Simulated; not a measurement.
# Cu3Pt: lattice vibrations and screening

This session takes Cu3Pt and sets out to compute the phonons at Γ and, if it has a gap, its response to an electric field and read the electric field gradients at the nuclei.

Method: DFT PBE, scalar-relativistic, plane waves, PAW.

2 further runs of the same task are left out: 2 set aside as unsound or not needed.

### Step 1. The structure to begin with

Symmetry: Pm-3m, No. 221, cubic system. Conventional cell: a = 3.728 Å, b = 3.728 Å, c = 3.728 Å, α = 90.00°, β = 90.00°, γ = 90.00°. Around Cu (site symmetry 4/mmm) lie 8 Cu at 2.64 Å and 4 Pt at 2.64 Å. Pt (site symmetry m-3m) has 12 Cu at 2.64 Å as nearest neighbours.

As a file:

```
Cu Pt
1.0
     3.72786    0.00000    0.00000
     0.00000    3.72786    0.00000
     0.00000    0.00000    3.72786
Cu Pt
3 1
Direct
  0.00000 0.50000 0.50000
  0.50000 0.00000 0.50000
  0.50000 0.50000 0.00000
  0.00000 0.00000 0.00000
```

This cell was relaxed beforehand with the same method: volume 12.95 Å³/atom, gap on the mesh none (metal).

### Step 2. Linear response at Γ

File input.yaml:

```yaml
crystal:
  lattice:
    - [3.7278629498, 0.0, 0.0]
    - [0.0, 3.7278629498, 0.0]
    - [0.0, 0.0, 3.7278629498]
  atoms:
    - { symbol: Cu, position: [0.0, 0.5, 0.5] }
    - { symbol: Cu, position: [0.5, 0.0, 0.5] }
    - { symbol: Cu, position: [0.5, 0.5, 0.0] }
    - { symbol: Pt, position: [0.0, 0.0, 0.0] }
basis:
  ecutwfc: 420
kpoints:
  mp_grid: { grid: [12, 12, 12] }
hamiltonian:
  xc: pbe
scf:
  occupations: { method: fermi_dirac, width: 0.15 }
output:
  eigenvalues: true
phonons:
  method: dfpt
  eigenvectors: true
```

Run with:

```sh
> dft run input.yaml --threads 1 --pin off --max-ram 2560MiB --backend cpu --events-out ev --progress --plain --runs-dir out
```

Output:

```text
Warning: RAYON_NUM_THREADS=1 ignored (pool sized by the plan → 1); use --threads N
band count auto-derived: 46 (N_el = 75.0; filled up to band 38; 45 by the electrons, moments and atoms)
zone centre: on kpoints.mp_grid the ground state, and the responses unless they are solved on pairs of k-points, stand on 343 of the mesh's 1728 k-points, reduced under 8 symmetry operations, with k and −k counted as one. Each operation leaves every solved displacement unchanged or reverses it
Engine: dft, x86_64-unknown-linux-gnu
Pseudopotentials: kind: paw
Pseudopotential: Cu, paw, valence charge 19, recommended cutoff 420 eV (normal), Cu.paw
Pseudopotential: Pt, paw, valence charge 18, recommended cutoff 420 eV (normal), Pt.paw
Functional definition: PBE
  parameter kappa = 0.804
  parameter beta = 0.06672455060314922
  exchange = pbe_x(kappa = kappa, mu = beta*pi^2/3)
  correlation = pbe_c(beta = beta)
Crystal: 4 atoms, lattice volume = 51.806 Å³
Basis set: ecut = 420 eV, 1021 PW (Γ), exchange–correlation on 50×50×50 points (8 copies of the dense FFT grid, shifted against one another)
Bands: 46, of which v1, the nominal top of the filled ones, is band 38 counted from 1 (37 counted from 0)
Symmetry: 48 space group operations
k-points: 343 of 1728 (irreducible under 8 space group operations)
Non-local potential: Cu, projectors of the file, l = 0: 3, l = 1: 2, l = 2: 3, l = 3: 1
Non-local potential: Pt, projectors of the file, l = 0: 3, l = 1: 2, l = 2: 2, l = 3: 1
PAW form: soft (Blöchl's): semilocal exchange-correlation on the pseudo side does not see the compensation charge
PAW one-centre angular grid: Cu, 590 points (default); XC on 64 Gauss nodes
PAW one-centre angular grid: Pt, 590 points (default); XC on 64 Gauss nodes
Initial density: superposition of atomic densities (neutral atoms: chi_scale 0, normalization atom), corrected by the library's trained network
Initial wavefunctions: pseudopotential atomic-orbital guess
Functional: x = pbe(κ = 0.804, μ = 0.2195149727645171), c = pbe(β = 0.06672455060314922)
SCF iter   1: F=—  HF=-32399.144706 eV  |F-HF|=—  |Δ(HF+E_count)|=         —  Δρ=2.65e-3  dr2=1.96e-3  ethr=1.77e-3  ⟨swp⟩=5.2  Hψ=50590  notcnv=0  defer=213
preconditioner: auto → Kerker (q_TF=auto, 2.902 Å⁻¹)  [metal: Δε(μ)=0.088 eV  Ē_g=10.366 eV  σ=0.150 eV  W_gap=0.14  n_scr=18 (ndim 8)  ℏωp=33.8 eV  f_vac=0.000  D(μ)=1.66/eV (n_scr^D=18)]
SCF iter   2: F=—  HF=-32399.145746 eV  |F-HF|=—  |Δ(HF+E_count)|=   1.04e-3  Δρ=9.29e-4  dr2=2.16e-4  ethr=2.61e-6  ⟨swp⟩=2.9  Hψ=37391  notcnv=0  defer=217
SCF iter   3: F=—  HF=-32399.145847 eV  |F-HF|=—  |Δ(HF+E_count)|=   1.00e-4  Δρ=5.90e-4  dr2=1.27e-4  ethr=2.88e-7  ⟨swp⟩=2.0  Hψ=24354  notcnv=0  defer=217
SCF iter   4: F=—  HF=-32399.145855 eV  |F-HF|=—  |Δ(HF+E_count)|=   8.01e-6  Δρ=1.17e-4  dr2=6.61e-6  ethr=1.70e-7  ⟨swp⟩=2.6  Hψ=21167  notcnv=0  defer=217
SCF iter   5: F=—  HF=-32399.145856 eV  |F-HF|=—  |Δ(HF+E_count)|=   1.64e-6  Δρ=5.34e-5  dr2=1.51e-6  ethr=8.82e-9  ⟨swp⟩=2.1  Hψ=21757  notcnv=0  defer=217
SCF iter   6: F=—  HF=-32399.145856 eV  |F-HF|=—  |Δ(HF+E_count)|=   5.67e-8  Δρ=1.24e-5  dr2=1.32e-7  ethr=2.02e-9  ⟨swp⟩=2.4  Hψ=21460  notcnv=0  defer=217
SCF iter   7: F=—  HF=-32399.145856 eV  |F-HF|=—  |Δ(HF+E_count)|=   1.75e-8  Δρ=4.13e-6  dr2=9.56e-9  ethr=1.76e-10  ⟨swp⟩=2.7  Hψ=26034  notcnv=0  defer=217
SCF iter   8: F=—  HF=-32399.145856 eV  |F-HF|=—  |Δ(HF+E_count)|=   1.59e-9  Δρ=1.30e-6  dr2=1.28e-9  ethr=1.27e-11  ⟨swp⟩=2.0  Hψ=22665  notcnv=0  defer=217
SCF iter   9: F=—  HF=-32399.145856 eV  |F-HF|=—  |Δ(HF+E_count)|=  2.11e-10  Δρ=5.48e-7  dr2=2.23e-10  ethr=1.71e-12  ⟨swp⟩=2.5  Hψ=25415  notcnv=0  defer=217
SCF iter  10: F=-32399.145856 eV  HF=-32399.145856 eV  |F-HF|=3.64e-12  |Δ(HF+E_count)|=  5.09e-11  Δρ=1.06e-7  dr2=5.03e-12  ethr=1.00e-12  ⟨swp⟩=7.7  Hψ=81841  notcnv=0
SCF 1 converged in 10 iterations: F = -32399.145856 eV  dr2 = 5.03e-12
DFPT response loops at Γ: preconditioner auto → Kerker (q_TF=auto, 2.902 Å⁻¹) (partly filled bands, converged f_vac=0.000); β = 1.00, the filter's whole step (`scf.mixing.beta` (0.50) is not read by the response loops under this deck's `scf.mixing.preconditioner`; to damp them name `kerker` or `kerker_dos`, under which they read `scf.mixing.beta`, and type it under 1.00, their step now; both keys bind the ground state too); Broyden in place of MSR1
the response loops of the zone centre start from zero, take more passes and end by a threshold: the memory limit or budget leaves too little room for the subspace of the ground state's own states beside the solves, or none could be made (phonons.method)
SCF converged after 10 iterations
Free energy (F): -32399.145856 eV
Harris-Foulkes:  -32399.145856 eV  (|F-HF|=3.64e-12)
Internal energy: -32399.015231 eV  (E = F + TS)
E sigma→0 (E₀):  -32399.080544 eV
Entropy (-TS):   -0.130625 eV (-32.656 meV/atom)
Fermi energy:    17.840860 eV
--- Per-component energies (eV) ---
  E_band       = -1213.056006
  E_kinetic    = 1537.148601
  E_local      = -13930.842916  (includes V_loc(G=0)·N_el)
  E_nonlocal   = 1372.716852
  E_hartree    = 6053.014775
  E_xc         = -530.067128
  E_vxc        = -649.014645  (∫ρ·V_xc dr)
  E_paw        = -14445.388491  (= ΣΔE_a)
  E_vpaw       = -1649.094151  (= ΣTr[D̂ρ^β])
  E_aug_tail   = 0.000757  (compensation charges beyond the density's cutoff)
  E_ewald      = -12455.597680
  E_smearing   = -0.130625  (= −TS)
  E_closure    = -0.000000  (closes the sum)
  Σ components = -32399.145856   (vs F -32399.145856, Δ=0.00e0)
--- Band table (eV; the first three rows and the last of 343) ---
  k-point 0: bands = ["-94.3183", "-94.3095", "-94.3095", "-80.0699", "-51.7152", "-51.7152", "-51.7152", "-51.6847", "-51.6847", "-51.6847", "-51.6645", "-51.6645", "-51.6645", "-34.3011", "-34.3011", "-34.3011", "8.7030", "12.4915", "12.4915", "13.3382", "13.3382", "13.3382", "13.5605", "15.1908", "15.1908", "15.1908", "16.0618", "16.0618", "16.5006", "16.6386", "16.6386", "16.6386", "17.1437", "17.1437", "17.6852", "17.6852", "17.6852", "19.6837", "19.6837", "19.6837", "24.8452", "26.4973", "26.4973", "29.3580", "29.3580", "29.3580"]
  k-point 1: bands = ["-94.3181", "-94.3096", "-94.3095", "-80.0699", "-51.7147", "-51.7147", "-51.7143", "-51.6848", "-51.6848", "-51.6847", "-51.6654", "-51.6649", "-51.6649", "-34.3016", "-34.3011", "-34.3011", "8.7892", "12.5307", "12.5322", "13.3627", "13.3675", "13.3675", "13.5828", "15.1632", "15.2121", "15.2121", "16.0385", "16.0696", "16.4793", "16.5518", "16.5518", "16.6387", "17.0902", "17.1142", "17.4762", "17.4762", "17.6820", "19.2437", "20.0031", "20.0031", "25.0822", "26.4150", "26.8669", "29.2942", "29.3393", "29.3393"]
  k-point 2: bands = ["-94.3177", "-94.3100", "-94.3095", "-80.0699", "-51.7133", "-51.7133", "-51.7118", "-51.6852", "-51.6852", "-51.6847", "-51.6679", "-51.6659", "-51.6659", "-34.3030", "-34.3011", "-34.3011", "9.0442", "12.6261", "12.6484", "13.4337", "13.4551", "13.4551", "13.6502", "15.0833", "15.2756", "15.2756", "15.9709", "16.0915", "16.2854", "16.2854", "16.4137", "16.6388", "16.9210", "17.0347", "17.0996", "17.0996", "17.6735", "18.2980", "20.7246", "20.7246", "25.3791", "26.1934", "28.0136", "29.0507", "29.0507", "29.1504"]
  k-point 342: bands = ["-94.3125", "-94.3125", "-94.3125", "-80.0697", "-51.7304", "-51.7099", "-51.7099", "-51.7099", "-51.6672", "-51.6672", "-51.6671", "-51.6671", "-51.6671", "-34.3065", "-34.3065", "-34.3065", "12.3751", "12.3751", "12.3751", "13.0849", "14.8886", "14.8886", "15.1515", "15.1515", "15.1515", "15.2346", "15.2346", "15.2346", "16.5135", "16.5135", "16.5135", "17.0307", "17.0488", "17.0488", "17.0488", "17.2912", "17.2912", "17.4514", "17.4514", "17.4514", "21.4899", "23.1299", "23.1299", "23.1299", "36.5986", "36.5986"]
--- Phonons (Γ-DFPT): 3 representative perturbations + reference, on 343 of 1728 k-points (Σ response iterations 21) ---
  k mesh reduced under 8 symmetry operations, with k and −k counted as one. Each operation leaves every solved displacement unchanged or reverses it
  ASR residual: 4.949e-4 → 0.000e0 eV/Å²; symmetrization residual: 5.068e-5 eV/Å²
  ASR residual per site (eV/Å²): 3.84e-4 3.84e-4 3.84e-4 4.95e-4
  Γ frequencies (cm⁻¹): 0.00 0.00 0.00 133.97 133.97 133.97 172.63 172.63 172.63 222.70 222.70 222.70
  non-analytic LO–TO correction: not included (Born effective charges unavailable; polar crystals: no LO–TO splitting at Γ)
```

It took 4.1 min on 1 thread of AMD EPYC 9R45 (Zen 5), shared host; peak memory 1.9 GiB.

The optical modes at Γ, the three translations left out (i: imaginary):

| cm⁻¹ | modes |
| --- | --- |
| 134 | 3 |
| 173 | 3 |
| 223 | 3 |

Displacements in the lowest optical mode (134 cm⁻¹), eigenvector over the root of the mass, scaled so that the longest move is 1. It is one member of a degenerate level, so its direction within the level is arbitrary.

| atom | x | y | z |
| --- | --- | --- | --- |
| Cu1 | 0.02 | -0.01 | 0.10 |
| Cu2 | 0.00 | -0.07 | 0.10 |
| Cu3 | 0.00 | -0.01 | 1.00 |
| Pt4 | -0.01 | 0.03 | -0.39 |

Displacements in the highest mode (223 cm⁻¹), eigenvector over the root of the mass, scaled so that the longest move is 1. It is one member of a degenerate level, so its direction within the level is arbitrary.

| atom | x | y | z |
| --- | --- | --- | --- |
| Cu1 | 0.00 | 0.46 | 0.89 |
| Cu2 | 0.00 | -0.33 | 0.89 |
| Cu3 | 0.00 | 0.46 | -0.63 |
| Pt4 | 0.00 | -0.20 | -0.37 |

### Step 3. Electric field gradients at the nuclei

input.yaml, as its differences from that of step 2:

```diff
@@ -19,5 +19,11 @@
 output:
+  forces: true
+  stress: true
   eigenvalues: true
-phonons:
-  method: dfpt
-  eigenvectors: true
+  efg: {}
+checkpoint:
+  read: start.run
+  write: ck
+  compress: false
+  write_wavefunctions: false
+  write_every: 100000
```

Run with:

```sh
> dft run input.yaml --threads 1 --pin off --max-ram 2560MiB --backend cpu --events-out ev --progress --plain --runs-dir out
```

Output:

```text
Warning: RAYON_NUM_THREADS=1 ignored (pool sized by the plan → 1); use --threads N
band count auto-derived: 46 (N_el = 75.0; filled up to band 38; 45 by the electrons, moments and atoms)
Pt: output.efg is read without spin–orbit coupling, which moves field gradients at and beside such atoms by some per cent and up to a factor of two; PAW files take it under magnetization.noncollinear and magnetization.spin_orbit
[... 9 set-up lines as earlier in the session ...]
Crystal: 4 atoms, lattice volume = 51.806 Å³
Basis set: ecut = 420 eV, 1021 PW (Γ), exchange–correlation on 50×50×50 points (8 copies of the dense FFT grid, shifted against one another)
Bands: 46, of which v1, the nominal top of the filled ones, is band 38 counted from 1 (37 counted from 0)
[... 1 set-up line as earlier in the session ...]
Space group: Pm-3m (ITA 221), of the structure as read, at distance tolerance 3.7e-5 Å
k-points: 84 of 1728
[... 5 set-up lines as earlier in the session ...]
Initial density: read from a saved state, or passed on in memory by an earlier SCF of this step, an earlier step, the calling program or the single point that the run made first
[... 2 set-up lines as earlier in the session ...]
iter 1 solved again at ethr=5.78e-9 eV; its pass at ethr=3.10e-3 eV (dr2=4.34e-6 eV) is discarded
SCF iter   1: F=—  HF=-32399.145856 eV  |F-HF|=—  |Δ(HF+E_count)|=         —  Δρ=1.02e-6  dr2=2.96e-10  ethr=5.78e-9  ⟨swp⟩=4.0  Hψ=24287  notcnv=0
preconditioner: auto → Kerker (q_TF=auto, 2.902 Å⁻¹)  [metal: Δε(μ)=0.089 eV  Ē_g=10.375 eV  σ=0.150 eV  W_gap=0.15  n_scr=18 (ndim 8)  ℏωp=33.8 eV  f_vac=0.000  D(μ)=1.65/eV (n_scr^D=18)]
iter 2 did not close the SCF: its close was put off for the readings that it lacked (scf_convergence_deferred on its scf_iter line)
SCF iter   2: F=-32399.145856 eV  HF=-32399.145856 eV  |F-HF|=2.58e-10  |Δ(HF+E_count)|=   7.91e-8  Δρ=8.40e-7  dr2=1.92e-10  ethr=1.00e-12  ⟨swp⟩=3.0  Hψ=9352  notcnv=0
iter 3 did not close the SCF: its close was put off for the readings that it lacked (scf_convergence_deferred on its scf_iter line)
SCF iter   3: F=-32399.145856 eV  HF=-32399.145856 eV  |F-HF|=5.46e-11  |Δ(HF+E_count)|=  4.37e-11  Δρ=4.16e-7  dr2=4.71e-11  ethr=1.00e-12  ⟨swp⟩=1.0  Hψ=3864  notcnv=0
iter 4 did not close the SCF: its close was put off for the readings that it lacked (scf_convergence_deferred on its scf_iter line)
SCF iter   4: F=-32399.145856 eV  HF=-32399.145856 eV  |F-HF|=1.46e-11  |Δ(HF+E_count)|=  7.28e-12  Δρ=2.21e-7  dr2=1.36e-11  ethr=1.00e-12  ⟨swp⟩=1.0  Hψ=3864  notcnv=0
iter 5 did not close the SCF: its close was put off for the readings that it lacked (scf_convergence_deferred on its scf_iter line)
SCF iter   5: F=-32399.145856 eV  HF=-32399.145856 eV  |F-HF|=3.64e-12  |Δ(HF+E_count)|=  3.64e-12  Δρ=1.44e-7  dr2=5.90e-12  ethr=1.00e-12  ⟨swp⟩=1.0  Hψ=3864  notcnv=0
SCF iter   6: F=-32399.145856 eV  HF=-32399.145856 eV  |F-HF|=1.09e-11  |Δ(HF+E_count)|=  1.09e-11  Δρ=1.19e-7  dr2=4.03e-12  ethr=1.00e-12  ⟨swp⟩=1.1  Hψ=8143  notcnv=0
SCF 1 converged in 6 iterations: F = -32399.145856 eV  dr2 = 4.03e-12
SCF converged after 6 iterations
Free energy (F): -32399.145856 eV
Harris-Foulkes:  -32399.145856 eV  (|F-HF|=1.09e-11)
Internal energy: -32399.015231 eV  (E = F + TS)
E sigma→0 (E₀):  -32399.080544 eV
Entropy (-TS):   -0.130625 eV (-32.656 meV/atom)
Fermi energy:    17.840861 eV
--- Per-component energies (eV) ---
  E_band       = -1213.055910
  E_kinetic    = 1537.148589
  E_local      = -13930.842581  (includes V_loc(G=0)·N_el)
  E_nonlocal   = 1372.716798
  E_hartree    = 6053.014506
  E_xc         = -530.067135
  E_vxc        = -649.014656  (∫ρ·V_xc dr)
  E_paw        = -14445.388484  (= ΣΔE_a)
  E_vpaw       = -1649.094138  (= ΣTr[D̂ρ^β])
  E_aug_tail   = 0.000757  (compensation charges beyond the density's cutoff)
  E_ewald      = -12455.597680
  E_smearing   = -0.130625  (= −TS)
  E_closure    = 0.000000  (closes the sum)
  Σ components = -32399.145856   (vs F -32399.145856, Δ=0.00e0)
--- Forces (eV/Å), atoms counted from 1 ---
  atom   1  Cu     0.00000000     0.00000000     0.00000000
  atom   2  Cu     0.00000000    -0.00000000    -0.00000000
  atom   3  Cu    -0.00000000    -0.00000000     0.00000000
  atom   4  Pt    -0.00000000     0.00000000     0.00000000
  max |Σ_I F_I| component: 8.62e-29 eV/Å
--- Stress (GPa, compression-positive) ---
       -0.000539      -0.000000       0.000000
        0.000000      -0.000539       0.000000
        0.000000       0.000000      -0.000539
  P = ⅓ Tr σ = -0.0005 GPa (-0.005 kbar)
--- PAW observables at the nuclei: V_zz in 10²¹ V/m², potentials from the cell's mean, atoms counted from 1 ---
  atom   1  Cu V_zz =    +2.384790   η = 0.0000   by run symmetry: allowed
            electrostatic potential = -3764.943565 V   contact ρ = none
  atom   2  Cu V_zz =    +2.384790   η = 0.0000   by run symmetry: allowed
            electrostatic potential = -3764.943565 V   contact ρ = none
  atom   3  Cu V_zz =    +2.384790   η = 0.0000   by run symmetry: allowed
            electrostatic potential = -3764.943565 V   contact ρ = none
  atom   4  Pt V_zz =    +0.000000   η = 0.0000   by run symmetry: forbidden
            electrostatic potential = -16120.177802 V   contact ρ = none
--- Band table (eV; the first three rows and the last of 84) ---
  k-point 0: bands = ["-94.3182", "-94.3095", "-94.3095", "-80.0699", "-51.7152", "-51.7152", "-51.7152", "-51.6847", "-51.6847", "-51.6847", "-51.6645", "-51.6645", "-51.6645", "-34.3011", "-34.3011", "-34.3011", "8.7030", "12.4915", "12.4915", "13.3382", "13.3382", "13.3382", "13.5605", "15.1908", "15.1908", "15.1908", "16.0618", "16.0618", "16.5006", "16.6386", "16.6386", "16.6386", "17.1437", "17.1437", "17.6852", "17.6852", "17.6852", "19.6837", "19.6837", "19.6837", "24.8452", "26.4973", "26.4973", "29.3580", "29.3580", "29.3580"]
  k-point 1: bands = ["-94.3181", "-94.3096", "-94.3095", "-80.0699", "-51.7147", "-51.7147", "-51.7143", "-51.6848", "-51.6848", "-51.6847", "-51.6654", "-51.6649", "-51.6649", "-34.3016", "-34.3011", "-34.3011", "8.7892", "12.5307", "12.5322", "13.3627", "13.3675", "13.3675", "13.5828", "15.1632", "15.2121", "15.2121", "16.0385", "16.0696", "16.4793", "16.5518", "16.5518", "16.6387", "17.0902", "17.1142", "17.4762", "17.4762", "17.6820", "19.2437", "20.0031", "20.0031", "25.0822", "26.4150", "26.8669", "29.2942", "29.3393", "29.3393"]
  k-point 2: bands = ["-94.3177", "-94.3100", "-94.3095", "-80.0699", "-51.7133", "-51.7133", "-51.7118", "-51.6852", "-51.6852", "-51.6847", "-51.6679", "-51.6659", "-51.6659", "-34.3030", "-34.3011", "-34.3011", "9.0442", "12.6261", "12.6484", "13.4337", "13.4551", "13.4551", "13.6502", "15.0833", "15.2756", "15.2756", "15.9709", "16.0915", "16.2854", "16.2854", "16.4137", "16.6388", "16.9210", "17.0347", "17.0996", "17.0996", "17.6735", "18.2980", "20.7246", "20.7246", "25.3791", "26.1934", "28.0136", "29.0507", "29.0507", "29.1504"]
  k-point 83: bands = ["-94.3125", "-94.3125", "-94.3125", "-80.0697", "-51.7304", "-51.7099", "-51.7099", "-51.7099", "-51.6672", "-51.6672", "-51.6671", "-51.6671", "-51.6671", "-34.3065", "-34.3065", "-34.3065", "12.3751", "12.3751", "12.3751", "13.0849", "14.8886", "14.8886", "15.1515", "15.1515", "15.1515", "15.2346", "15.2346", "15.2346", "16.5135", "16.5135", "16.5135", "17.0307", "17.0488", "17.0488", "17.0488", "17.2912", "17.2912", "17.4514", "17.4514", "17.4514", "21.4899", "23.1299", "23.1299", "23.1299", "36.5986", "36.5986"]
```

Wall time 4.7 s (1 thread of AMD EPYC 9R45 (Zen 5), shared host); peak memory 0.55 GiB.

One row a distinct site:

| atom | V_zz (10²¹ V/m²) | η |
| --- | --- | --- |
| Cu1 | 2.38 | 0.00 |
| Pt4 | 0.000 | zero by symmetry |

### Step 4. Results

| quantity | value |
| --- | --- |
| optical modes at Γ | 134 to 223 cm⁻¹ |
| largest V_zz, in size | 2.38 ×10²¹ V/m² at Cu |

All optical modes at Γ are real, so no distortion that keeps the cell lowers the energy to second order; that says nothing of other wave vectors. The largest field gradient is at Cu1 (2.38 ×10²¹ V/m²); where the nucleus has a quadrupole moment, the product sets the coupling seen in NMR or NQR. η is zero at all sites: each lies on an axis of threefold or higher symmetry, or has no gradient. Spin-orbit coupling is left out, which matters for gradients at heavy nuclei. The runs treat Pt without spin-orbit coupling. In a metal such response values depend on mesh and smearing, which were not converged here.
